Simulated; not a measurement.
## CuS: field gradients at two levels of theory

Cell: a structure deposited in the COD, ions relaxed with PBE at fixed cell.

```cif
data_CuS
_symmetry_space_group_name_H-M 'Cmcm'
_symmetry_Int_Tables_number 63
_cell_length_a 3.7630
_cell_length_b 6.5680
_cell_length_c 16.2250
_cell_angle_alpha 90.000
_cell_angle_beta 90.000
_cell_angle_gamma 90.000
loop_
_atom_site_label
_atom_site_type_symbol
_atom_site_symmetry_multiplicity
_atom_site_Wyckoff_symbol
_atom_site_fract_x
_atom_site_fract_y
_atom_site_fract_z
Cu1 Cu 4 c 0.5000 0.8936 0.2500
Cu3 Cu 8 f 0.5000 0.8430 0.6082
S7 S 4 c 0.5000 0.7755 0.7500
S9 S 8 f 0.5000 0.5081 0.5650
```

One atom of each set is listed; the run and its k-mesh use a cell of 12 atoms with edges of 3.78, 3.78, 16.23 Å.

First run. Computed with an electronic-structure code: DFT, PBE, plane waves and PAW, scalar-relativistic, collinear spin, 420 eV cutoff, Γ-centred 14×14×3 k-points, Fermi–Dirac smearing 0.05 eV. Start moments as typed (μB): 1 on each Cu, none on the rest.

```tsv
site	V_zz (10²¹ V/m²)	η
Cu1	4.24	0.21
Cu3	0.77	0.43
S7	-0.94	0.64
S9	19.30	0.05
```

Second run. The same atoms and settings, except that the functional is LDA.

Question: What does the second run give?

Answer: 

```csv
site,V_zz,η,change of V_zz
Cu1,4.12,0.21,-0.12
Cu3,0.73,0.39,-0.04
S7,-0.96,0.68,-0.02
S9,18.94,0.05,-0.36
```

The largest change of V_zz is on S9, from 19.30 to 18.94. In per cent, |V_zz| changes by -3 on Cu, -2 on S (all sites that start above 2).

With no gap above 0.1 eV, as in a metal, the gradients can converge slowly in k. The start moments die out, and the run ends without spin.
For the second run: At this cell the LDA pressure is -6 GPa, so with LDA the cell would shrink if it were relaxed.

Of two timed runs behind this (inputs of 12 atoms), the shorter took 84 s of wall time and the longer 5.5 min, on 4 threads of Intel Xeon Platinum 8375C (Ice Lake). Launch command: `dft run input.yaml --threads 4 --pin off --max-ram 10240MiB --backend cpu --events-out ev --progress --plain --runs-dir out`. The hosts were shared, and the program was a development build.
